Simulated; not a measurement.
# BeCo: how the free axis answers a strain

BeCo, Pm-3m, a = 2.593 Å. The structure is a COD entry; whether it is the stable form wasn't checked. The program: PBE, PAW, 420 eV, Γ-centred 16×16×16 mesh on 2 atoms, Gaussian smearing 0.10 eV; collinear spin, largest moment 0.4 μB. Series: biaxial strain in the a-b plane, c and atoms relaxed; x is the strain in per cent. y is the change of c in per cent of 2.593 Å.

| x (%) | y (%) |
| --- | --- |
| -2.0 | ? |
| -1.0 | 0.93 |
| 0.0 | 0.00 |
| 1.0 | -0.86 |
| 2.0 | -1.66 |

Problem. Fit y = c1 x + c2 x² to the other rows, say what c1 measures, and predict the missing y.

Solution. Least squares on the rows shown. y = −0.8959 x + 0.03318 x². With no stress along c, c1 = −2C12/C11 = -0.896. At x = -2.0 the fit asked for gives 1.92 %. The run gave 1.93 %, so the fit is 0.01 % too low, a small miss on the scale of the series. The form still works here, 33 % of the fitted range beyond its end.

2 further runs of this set didn't finish or converge.

Wall time of the runs with 2 atoms in the input, where recorded: PBE single point, 10 s; PBE cell relaxation (4 runs), 82 s to 2.5 min each. They ran on one thread (processor not recorded). The times give a sense of scale, and aren't a controlled comparison. The program was a development build.
